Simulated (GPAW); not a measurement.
# WC (Qusongite) (P-6m2) in GPAW: notebook

Aim: see how the results for WC (Qusongite) move with the level of theory and the settings. Levels: BLYP+D4, PBE. Tasks: relaxation of cell and atoms, single point.

All numbers are computed with GPAW 26.7.0; they aren't measurements. Logs are shortened: lines on timing, memory, paths and dates and some standing lists are left out, and cuts for length are marked. The log counts tension as positive stress, the text compression.

### Step 1. Starting point

The structure is hexagonal, space group P-6m2 (No. 187). Conventional cell: a = 2.907 Å, b = 2.907 Å, c = 2.837 Å, α = 90.00°, β = 90.00°, γ = 120.00°. W (site symmetry -6m2) is surrounded by 6 C at 2.20 Å. C (site symmetry -6m2) has 6 W at 2.20 Å as nearest neighbours.

### Step 2. Relaxation of cell and atoms, BLYP+D4, target pressure -2 GPa, at which the enthalpy is minimised

run.py

```python
from ase import Atoms
from ase.calculators.mixing import SumCalculator
from ase.filters import FrechetCellFilter
from ase.io import write
from ase.optimize import LBFGS
from ase.units import GPa
from dftd4.ase import DFTD4
from gpaw import GPAW, PW, setup_paths

setup_paths.insert(0, '.')

atoms = Atoms(['W', 'C'],
              cell=[[2.9065, 0.0, 0.0],
                    [-1.45325, 2.5171028361, 0.0],
                    [0.0, 0.0, 2.8366]],
              scaled_positions=[[0.0, 0.0, 0.0],
                                [0.6666666667, 0.3333333333, 0.5]],
              pbc=True)

calc = GPAW(mode=PW(800),
            xc='BLYP',
            kpts={'size': (10, 10, 9), 'gamma': True},
            occupations={'name': 'fermi-dirac', 'width': 0.05},
            nbands=19,
            convergence={'density': 1e-05, 'forces': 0.0001},
            eigensolver='davidson',
            maxiter=150,
            txt='gpaw.txt')
atoms.calc = SumCalculator([calc, DFTD4(method='blyp')])
opt = LBFGS(FrechetCellFilter(atoms, scalar_pressure=-2 * GPa), trajectory='relax.traj', logfile='-')
done = opt.run(fmax=0.02, steps=100)
calc.write('gs.gpw')
write('result.traj', atoms)
print('Converged:', done)
print('Cell:', atoms.cell.cellpar().round(4))
print('Volume:', round(atoms.get_volume(), 4))
print(atoms.get_scaled_positions().round(5))
```

Potentials or basis: PAW data sets generated in the run's folder for this functional, pw.

On the command line:

```console
gpaw-setup -f BLYP C W
OMP_NUM_THREADS=1 python run.py
```

gpaw.txt:

```text
__  _  _
 | _ |_)|_||  |
 |__||  | ||/\| - 26.7.0

Input parameters:
  mode=PW(ecut=800.0),
  convergence={'density': 1e-05, 'forces': 0.0001},
  eigensolver=Davidson(niter=2),
  kpts=MonkhorstPack(size=(10, 10, 9), gamma=True),
  maxiter=150,
  nbands=19,
  occupations=Occupations(name='fermi-dirac', width=0.05),
  xc=XC(name='BLYP')

Diagonalizing LCAO Hamiltonian
Converting LCAO to pw mode

           C

       W

Atoms  # Å, Bohr magnetons
|   | symbol |        x |        y |        z |    initial magnetic moments |
|---|--------|----------|----------|----------|-----------------------------|
| 0 |      W | 0.000000 | 0.000000 | 0.000000 | ( 0.0000,  0.0000,  0.0000) |
| 1 |      C | 1.453250 | 0.839034 | 1.418300 | ( 0.0000,  0.0000,  0.0000) |

Unit cell  # Å
| periodic |         x |        y |        z |  lengths |     angles |
|----------|-----------|----------|----------|----------|------------|
|      yes |  2.906500 | 0.000000 | 0.000000 | 2.906500 |  90.000000 |
|      yes | -1.453250 | 2.517103 | 0.000000 | 2.906500 |  90.000000 |
|      yes |  0.000000 | 0.000000 | 2.836600 | 2.836600 | 120.000000 |

Number of symmetries: 12
Symmetry operations  # r_c * U_cc + t_c -> r_c
|    | kind |            matrix            |
|----|------|------------------------------|
|  0 |  σ   |  1, 1, 0,  0,-1, 0,  0, 0, 1 |
|  1 |  C2  |  1, 1, 0,  0,-1, 0,  0, 0,-1 |
|  2 |  E   |  1, 0, 0,  0, 1, 0,  0, 0, 1 |
|  3 |  σ   |  1, 0, 0,  0, 1, 0,  0, 0,-1 |
|  4 |  C3  |  0, 1, 0, -1,-1, 0,  0, 0, 1 |
|  5 |  S3  |  0, 1, 0, -1,-1, 0,  0, 0,-1 |
|  6 |  σ   |  0,-1, 0, -1, 0, 0,  0, 0, 1 |
|  7 |  C2  |  0,-1, 0, -1, 0, 0,  0, 0,-1 |
|  8 |  σ   | -1, 0, 0,  1, 1, 0,  0, 0, 1 |
|  9 |  C2  | -1, 0, 0,  1, 1, 0,  0, 0,-1 |
| 10 |  C3  | -1,-1, 0,  1, 0, 0,  0, 0, 1 |
| 11 |  S3  | -1,-1, 0,  1, 0, 0,  0, 0,-1 |
[... 134 lines left out ...]
SCF iterations
|iter     | |      energy | eigst |  dens |force |
|---------|-|-------------|-------|-------|------|
|iter:   1| |  -20.400325 | -0.15 |       |      |
|iter:   2| |  -19.857358 | -2.28 | -0.90 |      |
|iter:   3| |  -18.674701 | -1.60 | -0.97 |      |
|iter:   4| |  -18.681228 | -3.56 | -1.69 |      |
|iter:   5| |  -18.691418 | -3.40 | -1.89 |      |
|iter:   6| |  -18.691440 | -5.20 | -2.97 |      |
|iter:   7| |  -18.691443c| -6.29 | -3.49 |      |
[... 88 lines left out ...]
| 3 |  C2  |  0,-1, 0, -1, 0, 0,  0, 0,-1 |
[... 134 lines left out ...]
SCF iterations
|iter     | |      energy | eigst |  dens |force |
|---------|-|-------------|-------|-------|------|
|iter:   1| |  -20.407189 | -0.15 |       |      |
|iter:   2| |  -19.863322 | -2.28 | -0.90 |      |
|iter:   3| |  -18.684760 | -1.60 | -0.97 |      |
|iter:   4| |  -18.691411 | -3.56 | -1.68 |      |
|iter:   5| |  -18.701757 | -3.39 | -1.89 |      |
|iter:   6| |  -18.701776 | -5.21 | -2.98 |      |
|iter:   7| |  -18.701778c| -6.29 | -3.49 |      |
|iter:   8| |  -18.701778c| -7.87c| -4.31 |      |
|iter:   9| |  -18.701779c| -8.77c| -4.83 |      |
|iter:  10| |  -18.701779c| -9.94c| -5.70c|      |
|iter:  11| |  -18.701779c|-11.53c| -6.47c|-7.10c|
[... 44 lines left out ...]
Stress tensor  # eV/Ang^3
|         x |         y |         z |
|-----------|-----------|-----------|
| -0.090034 | -0.000000 |  0.000000 |
| -0.000000 | -0.090035 |  0.000000 |
|  0.000000 |  0.000000 | -0.080276 |

Forces  # eV/Ang
|        x |        y |       z |
|----------|----------|---------|
| -0.00000 |  0.00000 | 0.00000 |  # W    0
|  0.00000 | -0.00000 | 0.00000 |  # C    1

Interpolating wave functions to new cell

           C

       W

Atoms  # Å, Bohr magnetons
|   | symbol |         x |        y |        z |    initial magnetic moments |
|---|--------|-----------|----------|----------|-----------------------------|
| 0 |      W | -0.000000 | 0.000000 | 0.000000 | ( 0.0000,  0.0000,  0.0000) |
| 1 |      C |  1.459125 | 0.842426 | 1.421054 | ( 0.0000,  0.0000,  0.0000) |

Unit cell  # Å
| periodic |         x |         y |         z |  lengths |     angles |
|----------|-----------|-----------|-----------|----------|------------|
|      yes |  2.918250 |  0.000000 | -0.000000 | 2.918250 |  90.000000 |
|      yes | -1.459125 |  2.527279 | -0.000000 | 2.918250 |  90.000000 |
|      yes | -0.000000 | -0.000000 |  2.842108 | 2.842108 | 119.999994 |

Number of symmetries: 4
Symmetry operations  # r_c * U_cc + t_c -> r_c
|   | kind |            matrix            |
|---|------|------------------------------|
| 0 |  E   |  1, 0, 0,  0, 1, 0,  0, 0, 1 |
| 1 |  σ   |  1, 0, 0,  0, 1, 0,  0, 0,-1 |
| 2 |  σ   |  0,-1, 0, -1, 0, 0,  0, 0, 1 |
| 3 |  C2  |  0,-1, 0, -1, 0, 0,  0, 0,-1 |
[... 206 lines left out ...]
       W

Atoms  # Å, Bohr magnetons
|   | symbol |        x |         y |        z |    initial magnetic moments |
|---|--------|----------|-----------|----------|-----------------------------|
| 0 |      W | 0.000000 | -0.000000 | 0.000000 | ( 0.0000,  0.0000,  0.0000) |
| 1 |      C | 1.459379 |  0.842573 | 1.420724 | ( 0.0000,  0.0000,  0.0000) |

Unit cell  # Å
| periodic |         x |        y |         z |  lengths |     angles |
|----------|-----------|----------|-----------|----------|------------|
|      yes |  2.918759 | 0.000000 | -0.000000 | 2.918759 |  90.000000 |
|      yes | -1.459379 | 2.527719 | -0.000000 | 2.918759 |  90.000000 |
|      yes | -0.000000 | 0.000000 |  2.841447 | 2.841447 | 119.999992 |

Number of symmetries: 4
Symmetry operations  # r_c * U_cc + t_c -> r_c
|   | kind |            matrix            |
|---|------|------------------------------|
| 0 |  E   |  1, 0, 0,  0, 1, 0,  0, 0, 1 |
| 1 |  σ   |  1, 0, 0,  0, 1, 0,  0, 0,-1 |
| 2 |  σ   |  0,-1, 0, -1, 0, 0,  0, 0, 1 |
| 3 |  C2  |  0,-1, 0, -1, 0, 0,  0, 0,-1 |
[... 205 lines left out ...]
       W

Atoms  # Å, Bohr magnetons
|   | symbol |        x |         y |        z |    initial magnetic moments |
|---|--------|----------|-----------|----------|-----------------------------|
| 0 |      W | 0.000000 | -0.000000 | 0.000000 | ( 0.0000,  0.0000,  0.0000) |
| 1 |      C | 1.459624 |  0.842714 | 1.420089 | ( 0.0000,  0.0000,  0.0000) |

Unit cell  # Å
| periodic |         x |        y |         z |  lengths |     angles |
|----------|-----------|----------|-----------|----------|------------|
|      yes |  2.919248 | 0.000000 | -0.000000 | 2.919248 |  90.000000 |
|      yes | -1.459624 | 2.528143 | -0.000000 | 2.919248 |  90.000000 |
|      yes | -0.000000 | 0.000000 |  2.840177 | 2.840177 | 119.999989 |

Number of symmetries: 4
Symmetry operations  # r_c * U_cc + t_c -> r_c
|   | kind |            matrix            |
|---|------|------------------------------|
| 0 |  E   |  1, 0, 0,  0, 1, 0,  0, 0, 1 |
| 1 |  σ   |  1, 0, 0,  0, 1, 0,  0, 0,-1 |
| 2 |  σ   |  0,-1, 0, -1, 0, 0,  0, 0, 1 |
| 3 |  C2  |  0,-1, 0, -1, 0, 0,  0, 0,-1 |
[... 195 lines left out ...]
Forces  # eV/Ang
|       x |        y |       z |
|---------|----------|---------|
| 0.00000 | -0.00000 | 0.00000 |  # W    0
| 0.00000 | -0.00000 | 0.00000 |  # C    1

# Writing to gs.gpw (mode='')
```

stdout:

```text
Step          Energy          fmax
LBFGS:    0      -20.818574        0.277808
LBFGS:    1      -20.820718        0.144177
LBFGS:    2      -20.821561        0.036020
LBFGS:    3      -20.821583        0.025326
LBFGS:    4      -20.821585        0.001263
Converged: True
Cell: [  2.9192   2.9192   2.8402  90.      90.     120.    ]
Volume: 20.9613
[[0.      1.      0.     ]
 [0.66667 0.33333 0.5    ]]
```

Run time: 2.1 min. Hardware: 1 thread of Arm Neoverse V2, shared host; peak memory 0.36 GiB.

Results:

| Quantity | Value |
| --- | --- |
| Free energy | -20.5610 eV |
| Relaxed volume | 10.48 Å³/atom |
| Relaxed cell | a = 2.919 Å, b = 2.919 Å, c = 2.840 Å, α = 90.00°, β = 90.00°, γ = 120.00° |
| Space group after relaxing (to 0.05 Å) | P-6m2 (No. 187) |
| Energy change on relaxing (the enthalpy is what falls) | -0.2 meV/atom |
| Ionic steps | 5 |
| Pressure after relaxing | -2.0 GPa |
| Band gap on the k mesh | none (metal or under the smearing width) |
| Dispersion energy per atom | -0.925 eV |

The path:
```
step  energy change (eV)  largest force (eV/Å)  pressure (GPa)  volume (Å³)
   1              0.0000                0.0000            1.72        20.75
   2             -0.0008                0.0000           -0.26        20.86
   3             -0.0004                0.0000           -2.05        20.96
   4             -0.0004                0.0000           -2.08        20.96
   5             -0.0004                0.0000           -2.02        20.96
```

Final structure:
```yaml
crystal:
  lattice:
    - [2.91925, 0.00000, 0.00000]
    - [-1.45962, 2.52814, 0.00000]
    - [0.00000, 0.00000, 2.84018]
  atoms:
    - { symbol: W, position: [0.00000, 0.00000, 0.00000] }
    - { symbol: C, position: [0.66667, 0.33333, 0.50000] }
```

Caveat: the real-space grid changes only in steps as the cell moves; pairwise dispersion overbinds metals, which lowers pressure and volume. Spin-orbit coupling is left out, which matters for the levels of W.

### Step 3. Single point, PBE

run.py

```python
from ase.dft.bandgap import bandgap
from ase.io import read, write
from ase.units import GPa
from gpaw import GPAW, PW

atoms = read('POSCAR')

calc = GPAW(mode=PW(800),
            xc='PBE',
            kpts={'size': (10, 10, 9), 'gamma': True},
            occupations={'name': 'methfessel-paxton', 'order': 0, 'width': 0.028999999999999998},
            nbands=19,
            convergence={'density': 1e-05, 'energy': 1e-05},
            maxiter=150,
            txt='gpaw.txt')
atoms.calc = calc
energy = atoms.get_potential_energy()
forces = atoms.get_forces()
stress = atoms.get_stress()
calc.write('gs.gpw')
write('result.traj', atoms)
print(f'Energy: {energy:.6f} eV')
print('Forces (eV/A):')
print(forces.round(4))
print('Stress (GPa):', (stress / GPa).round(3))
print('Fermi level:', round(calc.get_fermi_level(), 4), 'eV')
print(f'Gap: {bandgap(calc)[0]:.4f} eV, direct: {bandgap(calc, direct=True)[0]:.4f} eV')
```

POSCAR

```
WC
1.0
    2.9065000000      0.0000000000      0.0000000000
   -1.4532500000      2.5171028361      0.0000000000
    0.0000000000      0.0000000000      2.8366000000
W C
1 1
Direct
    0.0000000000      0.0000000000      0.0000000000
    0.6666666667      0.3333333333      0.5000000000
```

Potentials or basis: GPAW PAW data sets (gpaw-data 1.2.1), pw.

On the command line:

```console
OMP_NUM_THREADS=1 python run.py
```

Wall time 18 s (1 thread of Arm Neoverse V2, shared host); peak memory 0.17 GiB.

It converged, with:

| Quantity | Value |
| --- | --- |
| Free energy | -21.1191 eV |
| Pressure | 5.4 GPa |
| Band gap on the k mesh | none (metal or under the smearing width) |

Stress tensor (GPa, compression positive):
```
5.62 0.00 0.00
0.00 5.62 0.00
0.00 0.00 4.84
```

Levels at points of the mesh, in eV from the Fermi level:
```tsv
k point	band 7	band 8	band 9	band 10	band 11	band 12
(0.00, 0.00, 0.00)	-3.34	-3.34	0.07	3.22	3.22	5.61
(0.50, 0.50, 0.00)	-3.62	-3.57	-0.48	2.33	4.52	4.87
```

Spin-orbit coupling is left out, which matters for the levels of W.
